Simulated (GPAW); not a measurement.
# ScAl3 (Pm-3m) in GPAW: further runs

The runs below take ScAl3 through relaxation of cell and atoms, with PBE+D3(BJ), PBE+D4, PBEsol+D3(BJ).

Everything below comes from runs of GPAW 26.7.0. Logs are shortened: lines on timing, memory, paths and dates and some standing lists are left out, and cuts for length are marked. The log counts tension as positive stress, the text compression.

## (1) The crystal as given

Symmetry: Pm-3m, No. 221, cubic system. Conventional cell: a = 4.088 Å, b = 4.088 Å, c = 4.088 Å, α = 90.00°, β = 90.00°, γ = 90.00°. Sc (site symmetry m-3m) is surrounded by 12 Al at 2.89 Å. Around Al (site symmetry 4/mmm) lie 4 Sc at 2.89 Å and 8 Al at 2.89 Å.

The cell is a database's computed one.

## (2) Relaxation of cell and atoms, PBE+D3(BJ)

Contents of run.py:

```python
from ase.calculators.mixing import SumCalculator
from ase.filters import FrechetCellFilter
from ase.io import read, write
from ase.optimize import LBFGS
from dftd3.ase import DFTD3
from gpaw import GPAW, PW

atoms = read('ScAl3.xyz')

calc = GPAW(mode=PW(600),
            xc='PBE',
            kpts={'size': (7, 7, 7), 'gamma': True},
            occupations={'name': 'fermi-dirac', 'width': 0.05},
            nbands=22,
            convergence={'density': 1e-05, 'forces': 0.0001},
            maxiter=150,
            txt='gpaw.txt')
atoms.calc = SumCalculator([calc, DFTD3(method='pbe', damping='d3bj')])
opt = LBFGS(FrechetCellFilter(atoms), trajectory='relax.traj', logfile='-')
done = opt.run(fmax=0.05, steps=60)
calc.write('gs.gpw')
write('result.traj', atoms)
print('Converged:', done)
print('Cell:', atoms.cell.cellpar().round(4))
print('Volume:', round(atoms.get_volume(), 4))
print(atoms.get_scaled_positions().round(5))
```

Contents of ScAl3.xyz:

```xyz
4
Lattice="4.0878065700 0.0000000000 0.0000000000 0.0000000000 4.0878065700 0.0000000000 0.0000000000 0.0000000000 4.0878065700" Properties=species:S:1:pos:R:3 pbc="T T T"
Sc     0.0000000000      0.0000000000      0.0000000000
Al     2.0439032850      2.0439032850      0.0000000000
Al     0.0000000000      2.0439032850      2.0439032850
Al     2.0439032850      0.0000000000      2.0439032850
```

Potentials or basis: GPAW PAW data sets (gpaw-data 1.2.1), pw.

The run is started by

```bash
> OMP_NUM_THREADS=1 python run.py
```

gpaw.txt:

```text
__  _  _
 | _ |_)|_||  |
 |__||  | ||/\| - 26.7.0

Input parameters:
  mode=PW(ecut=600.0),
  convergence={'density': 1e-05, 'forces': 0.0001},
  kpts=MonkhorstPack(size=(7, 7, 7), gamma=True),
  maxiter=150,
  nbands=22,
  occupations=Occupations(name='fermi-dirac', width=0.05),
  xc=XC(name='PBE')

Diagonalizing LCAO Hamiltonian
Converting LCAO to pw mode
    .---------.
   /|         |
  / |         |
 *  |         |
 | Al         |
 |  .---------.
 | /  All    /
 |/         /
 Sc--------*

Atoms  # Å, Bohr magnetons
|   | symbol |        x |        y |        z |    initial magnetic moments |
|---|--------|----------|----------|----------|-----------------------------|
| 0 |     Sc | 0.000000 | 0.000000 | 0.000000 | ( 0.0000,  0.0000,  0.0000) |
| 1 |     Al | 2.043903 | 2.043903 | 0.000000 | ( 0.0000,  0.0000,  0.0000) |
| 2 |     Al | 0.000000 | 2.043903 | 2.043903 | ( 0.0000,  0.0000,  0.0000) |
| 3 |     Al | 2.043903 | 0.000000 | 2.043903 | ( 0.0000,  0.0000,  0.0000) |

Unit cell  # Å
| periodic |        x |        y |        z |  lengths |    angles |
|----------|----------|----------|----------|----------|-----------|
|      yes | 4.087807 | 0.000000 | 0.000000 | 4.087807 | 90.000000 |
|      yes | 0.000000 | 4.087807 | 0.000000 | 4.087807 | 90.000000 |
|      yes | 0.000000 | 0.000000 | 4.087807 | 4.087807 | 90.000000 |

Number of symmetries: 48
Symmetry operations  # r_c * U_cc + t_c -> r_c
|    | kind |            matrix            |
|----|------|------------------------------|
|  0 |  E   |  1, 0, 0,  0, 1, 0,  0, 0, 1 |
|  1 |  σ   |  1, 0, 0,  0, 1, 0,  0, 0,-1 |
|  2 |  σ   |  1, 0, 0,  0, 0, 1,  0, 1, 0 |
|  3 |  C4  |  1, 0, 0,  0, 0, 1,  0,-1, 0 |
|  4 |  C4  |  1, 0, 0,  0, 0,-1,  0, 1, 0 |
|  5 |  σ   |  1, 0, 0,  0, 0,-1,  0,-1, 0 |
|  6 |  σ   |  1, 0, 0,  0,-1, 0,  0, 0, 1 |
|  7 |  C2  |  1, 0, 0,  0,-1, 0,  0, 0,-1 |
|  8 |  σ   |  0, 1, 0,  1, 0, 0,  0, 0, 1 |
|  9 |  C2  |  0, 1, 0,  1, 0, 0,  0, 0,-1 |
| 10 |  C3  |  0, 1, 0,  0, 0, 1,  1, 0, 0 |
| 11 |  S6  |  0, 1, 0,  0, 0, 1, -1, 0, 0 |
| 12 |  S6  |  0, 1, 0,  0, 0,-1,  1, 0, 0 |
| 13 |  C3  |  0, 1, 0,  0, 0,-1, -1, 0, 0 |
[... 235 lines left out ...]
Forces  # eV/Ang
|        x |        y |        z |
|----------|----------|----------|
| -0.00000 | -0.00000 | -0.00000 |  # Sc   0
|  0.00000 |  0.00000 | -0.00000 |  # Al   1
| -0.00000 |  0.00000 |  0.00000 |  # Al   2
|  0.00000 |  0.00000 |  0.00000 |  # Al   3

Interpolating wave functions to new cell

         Al
            Al
              Al
       Sc

Atoms  # Å, Bohr magnetons
|   | symbol |         x |         y |         z |    initial magnetic moments |
|---|--------|-----------|-----------|-----------|-----------------------------|
| 0 |     Sc |  0.000000 |  0.000000 |  0.000000 | ( 0.0000,  0.0000,  0.0000) |
| 1 |     Al |  2.041911 |  2.041911 | -0.000000 | ( 0.0000,  0.0000,  0.0000) |
| 2 |     Al | -0.000000 |  2.041911 |  2.041911 | ( 0.0000,  0.0000,  0.0000) |
| 3 |     Al |  2.041911 | -0.000000 |  2.041911 | ( 0.0000,  0.0000,  0.0000) |

Unit cell  # Å
| periodic |         x |        y |         z |  lengths |    angles |
|----------|-----------|----------|-----------|----------|-----------|
|      yes |  4.083822 | 0.000000 | -0.000000 | 4.083822 | 90.000000 |
|      yes |  0.000000 | 4.083822 |  0.000000 | 4.083822 | 90.000000 |
|      yes | -0.000000 | 0.000000 |  4.083822 | 4.083822 | 90.000000 |

Number of symmetries: 48
Symmetry operations  # r_c * U_cc + t_c -> r_c
|    | kind |            matrix            |
|----|------|------------------------------|
|  0 |  E   |  1, 0, 0,  0, 1, 0,  0, 0, 1 |
|  1 |  σ   |  1, 0, 0,  0, 1, 0,  0, 0,-1 |
|  2 |  σ   |  1, 0, 0,  0, 0, 1,  0, 1, 0 |
|  3 |  C4  |  1, 0, 0,  0, 0, 1,  0,-1, 0 |
|  4 |  C4  |  1, 0, 0,  0, 0,-1,  0, 1, 0 |
|  5 |  σ   |  1, 0, 0,  0, 0,-1,  0,-1, 0 |
|  6 |  σ   |  1, 0, 0,  0,-1, 0,  0, 0, 1 |
|  7 |  C2  |  1, 0, 0,  0,-1, 0,  0, 0,-1 |
|  8 |  σ   |  0, 1, 0,  1, 0, 0,  0, 0, 1 |
|  9 |  C2  |  0, 1, 0,  1, 0, 0,  0, 0,-1 |
| 10 |  C3  |  0, 1, 0,  0, 0, 1,  1, 0, 0 |
| 11 |  S6  |  0, 1, 0,  0, 0, 1, -1, 0, 0 |
| 12 |  S6  |  0, 1, 0,  0, 0,-1,  1, 0, 0 |
| 13 |  C3  |  0, 1, 0,  0, 0,-1, -1, 0, 0 |
[... 232 lines left out ...]
Forces  # eV/Ang
|        x |        y |        z |
|----------|----------|----------|
| -0.00000 | -0.00000 | -0.00000 |  # Sc   0
|  0.00000 |  0.00000 |  0.00000 |  # Al   1
|  0.00000 |  0.00000 |  0.00000 |  # Al   2
|  0.00000 | -0.00000 |  0.00000 |  # Al   3

Interpolating wave functions to new cell

         Al
            Al
              Al
       Sc

Atoms  # Å, Bohr magnetons
|   | symbol |         x |         y |         z |    initial magnetic moments |
|---|--------|-----------|-----------|-----------|-----------------------------|
| 0 |     Sc |  0.000000 |  0.000000 |  0.000000 | ( 0.0000,  0.0000,  0.0000) |
| 1 |     Al |  2.024104 |  2.024104 | -0.000000 | ( 0.0000,  0.0000,  0.0000) |
| 2 |     Al | -0.000000 |  2.024104 |  2.024104 | ( 0.0000,  0.0000,  0.0000) |
| 3 |     Al |  2.024104 | -0.000000 |  2.024104 | ( 0.0000,  0.0000,  0.0000) |

Unit cell  # Å
| periodic |         x |         y |         z |  lengths |    angles |
|----------|-----------|-----------|-----------|----------|-----------|
|      yes |  4.048207 | -0.000000 | -0.000000 | 4.048207 | 90.000000 |
|      yes |  0.000000 |  4.048207 | -0.000000 | 4.048207 | 90.000000 |
|      yes | -0.000000 | -0.000000 |  4.048207 | 4.048207 | 90.000000 |

Number of symmetries: 48
Symmetry operations  # r_c * U_cc + t_c -> r_c
|    | kind |            matrix            |
|----|------|------------------------------|
|  0 |  E   |  1, 0, 0,  0, 1, 0,  0, 0, 1 |
|  1 |  σ   |  1, 0, 0,  0, 1, 0,  0, 0,-1 |
|  2 |  σ   |  1, 0, 0,  0, 0, 1,  0, 1, 0 |
|  3 |  C4  |  1, 0, 0,  0, 0, 1,  0,-1, 0 |
|  4 |  C4  |  1, 0, 0,  0, 0,-1,  0, 1, 0 |
|  5 |  σ   |  1, 0, 0,  0, 0,-1,  0,-1, 0 |
|  6 |  σ   |  1, 0, 0,  0,-1, 0,  0, 0, 1 |
|  7 |  C2  |  1, 0, 0,  0,-1, 0,  0, 0,-1 |
|  8 |  σ   |  0, 1, 0,  1, 0, 0,  0, 0, 1 |
|  9 |  C2  |  0, 1, 0,  1, 0, 0,  0, 0,-1 |
| 10 |  C3  |  0, 1, 0,  0, 0, 1,  1, 0, 0 |
| 11 |  S6  |  0, 1, 0,  0, 0, 1, -1, 0, 0 |
| 12 |  S6  |  0, 1, 0,  0, 0,-1,  1, 0, 0 |
| 13 |  C3  |  0, 1, 0,  0, 0,-1, -1, 0, 0 |
[... 234 lines left out ...]
Forces  # eV/Ang
|        x |        y |        z |
|----------|----------|----------|
| -0.00000 |  0.00000 |  0.00000 |  # Sc   0
|  0.00000 |  0.00000 |  0.00000 |  # Al   1
|  0.00000 | -0.00000 | -0.00000 |  # Al   2
|  0.00000 |  0.00000 |  0.00000 |  # Al   3

# Writing to gs.gpw (mode='')
```

stdout:

```text
Step          Energy          fmax
LBFGS:    0      -19.218725        0.273059
LBFGS:    1      -19.221755        0.245704
LBFGS:    2      -19.234386        0.007668
Converged: True
Cell: [ 4.0482  4.0482  4.0482 90.     90.     90.    ]
Volume: 66.3419
[[0.  0.  0. ]
 [0.5 0.5 0. ]
 [0.  0.5 0.5]
 [0.5 0.  0.5]]
```

Run time: 55 s. Hardware: 1 thread of Arm Neoverse V1, shared host; peak memory 0.23 GiB.

Results:

```yaml
Free_energy: -19.2407 eV
Relaxed_volume: 16.59 Å³/atom
Relaxed_cell: a = 4.048 Å, b = 4.048 Å, c = 4.048 Å, α = 90.00°, β = 90.00°, γ = 90.00°
Space_group_after_relaxing_to_0.05_Å: Pm-3m (No. 221)
Energy_gained_by_relaxing: 3.9 meV/atom
Ionic_steps: 3
Pressure_after_relaxing: 0.1 GPa
Band_gap_on_the_k_mesh: none (metal or under the smearing width)
Dispersion_energy_per_atom: -0.390 eV
```

Step by step:
| step | energy change (eV) | largest force (eV/Å) | pressure (GPa) | volume (Å³) |
| --- | --- | --- | --- | --- |
| 1 | 0.0000 | 0.0000 | -2.56 | 68.31 |
| 2 | -0.0030 | 0.0000 | -2.31 | 68.11 |
| 3 | -0.0157 | 0.0000 | 0.07 | 66.34 |

Final structure:
```yaml
crystal:
  lattice:
    - [4.04821, 0.00000, 0.00000]
    - [0.00000, 4.04821, 0.00000]
    - [0.00000, 0.00000, 4.04821]
  atoms:
    - { symbol: Sc, position: [0.00000, 0.00000, 0.00000] }
    - { symbol: Al, position: [0.50000, 0.50000, 0.00000] }
    - { symbol: Al, position: [0.00000, 0.50000, 0.50000] }
    - { symbol: Al, position: [0.50000, 0.00000, 0.50000] }
```

Levels at points of the mesh, in eV from the Fermi level:
```
           k point  band 7  band 8  band 9  band 10  band 11  band 12  band 13  band 14
(0.00, 0.00, 0.00)   -2.56   -1.74   -1.74    -1.74     1.36     1.41     1.41     1.41
```

Caveat: the real-space grid changes only in steps as the cell moves; pairwise dispersion overbinds metals, which lowers pressure and volume.

## (3) Relaxation of cell and atoms, PBE+D4

run.py, as its differences from that of step 2:

```diff
@@ -4,3 +4,3 @@
 from ase.optimize import LBFGS
-from dftd3.ase import DFTD3
+from dftd4.ase import DFTD4
 from gpaw import GPAW, PW
@@ -17,5 +17,5 @@
             txt='gpaw.txt')
-atoms.calc = SumCalculator([calc, DFTD3(method='pbe', damping='d3bj')])
+atoms.calc = SumCalculator([calc, DFTD4(method='pbe')])
 opt = LBFGS(FrechetCellFilter(atoms), trajectory='relax.traj', logfile='-')
-done = opt.run(fmax=0.05, steps=60)
+done = opt.run(fmax=0.02, steps=60)
 calc.write('gs.gpw')
```

ScAl3.xyz is that of step 2.

Potentials or basis: GPAW PAW data sets (gpaw-data 1.2.1), pw.

The run is started by

```bash
> OMP_NUM_THREADS=1 python run.py
```

Run time: 57 s. Hardware: 1 thread of Arm Neoverse V1, shared host; peak memory 0.23 GiB.

Results (log left out):

- Free energy: -19.0919 eV
- Relaxed volume: 16.69 Å³/atom
- Relaxed cell: a = 4.057 Å, b = 4.057 Å, c = 4.057 Å, α = 90.00°, β = 90.00°, γ = 90.00°
- Space group after relaxing (to 0.05 Å): Pm-3m (No. 221)
- Energy gained by relaxing: 2.4 meV/atom
- Ionic steps: 3
- Pressure after relaxing: 0.0 GPa
- Band gap on the k mesh: none (metal or under the smearing width)
- Dispersion energy per atom: -0.351 eV

The path:
| step | energy change (eV) | largest force (eV/Å) | pressure (GPa) | volume (Å³) |
| --- | --- | --- | --- | --- |
| 1 | 0.0000 | 0.0000 | -2.01 | 68.31 |
| 2 | -0.0019 | 0.0000 | -1.81 | 68.15 |
| 3 | -0.0096 | 0.0000 | 0.04 | 66.78 |

Final structure:
```xyz
4
Lattice="4.0570 0.0000 0.0000 0.0000 4.0570 0.0000 0.0000 0.0000 4.0570" Properties=species:S:1:pos:R:3 pbc="T T T"
Sc    0.0000    0.0000    0.0000
Al    2.0285    2.0285    0.0000
Al    0.0000    2.0285    2.0285
Al    2.0285    0.0000    2.0285
```

Levels at points of the mesh, in eV from the Fermi level:
```tsv
k point	band 7	band 8	band 9	band 10	band 11	band 12	band 13	band 14
(0.00, 0.00, 0.00)	-2.55	-1.74	-1.74	-1.74	1.36	1.41	1.41	1.41
```

Caveat: the real-space grid changes only in steps as the cell moves; pairwise dispersion overbinds metals, which lowers pressure and volume.

## (4) Relaxation of cell and atoms, PBEsol+D3(BJ)

run.py, as its differences from that of step 3:

```diff
@@ -4,9 +4,11 @@
 from ase.optimize import LBFGS
-from dftd4.ase import DFTD4
-from gpaw import GPAW, PW
+from dftd3.ase import DFTD3
+from gpaw import GPAW, PW, setup_paths
 
-atoms = read('ScAl3.xyz')
+setup_paths.insert(0, '.')
+
+atoms = read('POSCAR')
 
 calc = GPAW(mode=PW(600),
-            xc='PBE',
+            xc='PBEsol',
             kpts={'size': (7, 7, 7), 'gamma': True},
@@ -17,3 +19,3 @@
             txt='gpaw.txt')
-atoms.calc = SumCalculator([calc, DFTD4(method='pbe')])
+atoms.calc = SumCalculator([calc, DFTD3(method='pbesol', damping='d3bj')])
 opt = LBFGS(FrechetCellFilter(atoms), trajectory='relax.traj', logfile='-')
```

Contents of POSCAR:

```
ScAl3
1.0
    4.0878065700      0.0000000000      0.0000000000
    0.0000000000      4.0878065700      0.0000000000
    0.0000000000      0.0000000000      4.0878065700
Sc Al
1 3
Direct
    0.0000000000      0.0000000000      0.0000000000
    0.5000000000      0.5000000000      0.0000000000
    0.0000000000      0.5000000000      0.5000000000
    0.5000000000      0.0000000000      0.5000000000
```

Potentials or basis: PAW data sets generated in the run's folder for this functional, pw.

The run is started by

```bash
> gpaw-setup -f PBEsol Al Sc
> OMP_NUM_THREADS=1 python run.py
```

It took 75 s on 1 thread of Arm Neoverse V1, shared host; peak memory 0.23 GiB.

Results (log left out):

| Property | Result |
| --- | --- |
| Free energy | -20.6850 eV |
| Relaxed volume | 16.26 Å³/atom |
| Relaxed cell | a = 4.022 Å, b = 4.022 Å, c = 4.022 Å, α = 90.00°, β = 90.00°, γ = 90.00° |
| Space group after relaxing (to 0.05 Å) | Pm-3m (No. 221) |
| Energy gained by relaxing | 11.9 meV/atom |
| Ionic steps | 4 |
| Pressure after relaxing | 0.0 GPa |
| Band gap on the k mesh | none (metal or under the smearing width) |
| Dispersion energy per atom | -0.385 eV |

Step by step:
| step | energy change (eV) | largest force (eV/Å) | pressure (GPa) | volume (Å³) |
| --- | --- | --- | --- | --- |
| 1 | 0.0000 | 0.0000 | -4.48 | 68.31 |
| 2 | -0.0093 | 0.0000 | -4.05 | 67.96 |
| 3 | -0.0476 | 0.0000 | 0.24 | 64.88 |
| 4 | -0.0477 | 0.0000 | -0.01 | 65.04 |

Final structure:
```
Sc Al
1.0
     4.02151    0.00000    0.00000
     0.00000    4.02151    0.00000
     0.00000    0.00000    4.02151
Sc Al
1 3
Direct
  0.00000 0.00000 0.00000
  0.50000 0.50000 0.00000
  0.00000 0.50000 0.50000
  0.50000 0.00000 0.50000
```

Levels at points of the mesh, in eV from the Fermi level:
| k point | band 6 | band 7 | band 8 | band 9 | band 10 | band 11 | band 12 | band 13 | band 14 | band 15 |
| --- | --- | --- | --- | --- | --- | --- | --- | --- | --- | --- |
| (0.00, 0.00, 0.00) | -2.58 | -2.58 | -1.72 | -1.72 | -1.72 | 1.34 | 1.43 | 1.43 | 1.43 | 5.29 |

Caveat: the real-space grid changes only in steps as the cell moves; pairwise dispersion overbinds metals, which lowers pressure and volume.

## (5) The runs side by side

| level | potentials or basis | fmax | gap on the mesh (eV) | pressure (GPa) | relaxed volume (Å³/atom) |
| --- | --- | --- | --- | --- | --- |
| PBE+D3(BJ) | GPAW PAW data sets (gpaw-data 1.2.1), pw | 0.05 eV/Å | none | 0.1 | 16.59 |
| PBE+D4 | GPAW PAW data sets (gpaw-data 1.2.1), pw | 0.02 eV/Å | none | 0.0 | 16.69 |
| PBEsol+D3(BJ) | PAW data sets generated in the run's folder for this functional, pw | 0.02 eV/Å | none | 0.0 | 16.26 |

Alike in all rows: task relaxation of cell and atoms; no spin polarisation; cell relaxed; k mesh 7 × 7 × 7; cutoff (eV) 600; smearing fermi-dirac 0.05 eV.

Caveats: the real-space grid changes only in steps as the cell moves; pairwise dispersion overbinds metals, which lowers pressure and volume.

Total energies depend on the potentials used, so only differences within one code and one set of settings carry meaning.
